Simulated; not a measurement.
**CaF$_{2}$: the gap against volume**

CaF$_{2}$, Pnma, a = 6.007 Å, b = 3.647 Å, c = 7.080 Å. This isn't the usual stable structure of the compound. The program: PBE, PAW, 420 eV, Γ-centred 4×6×4 mesh on 12 atoms, Gaussian smearing 0.02 eV; no spin polarisation. Shape and atoms are relaxed at each volume; x = ln(V/V0) with V0 = 12.927 Å³/atom. The gap is read at the mesh points alone.

```tsv
x	gap y (eV)
-0.1278	8.174
-0.0943	8.113
-0.0619	7.919
-0.0305	7.691
0.0000	7.471
0.0296	7.262
0.0583	7.068
0.0953	?
```

Q: Fit a straight line to the other rows, give the volume deformation potential of the gap and its pressure coefficient, and predict the missing gap. B0 = 60.7 GPa.

A: Means x = -0.03237, y = 7.6711; Σ(Δx)² = 0.02693, ΣΔxΔy = -0.1692; the slope is their ratio. y = 7.4678 − 6.2820 x. The slope is the deformation potential a = dE_g/d ln V = -6.28 eV, and dE_g/dP = −a/B0 = 103 meV/GPa. These are means over the range: the known rows next to V0 give a = -7.2 eV and 118 meV/GPa, nearer the values at zero pressure. With a term in x² added, the coefficient of x becomes -7.144, 14 % more, which shows how far this figure hangs on the form. At x = 0.0953 the fit asked for gives 6.869 eV. The run gave 6.836 eV, so the fit is 0.033 eV too high, within the rms miss on the fitted rows (0.051 eV). Note that the conduction bottom alone changes its slope among the fitted rows, as when another band takes over that edge.

Semilocal functionals give gaps under the measured ones; changes of the gap mostly carry over better.

Cost: 8 runs of about 16 core-minutes in all, on Arm Neoverse V1 (shared hosts).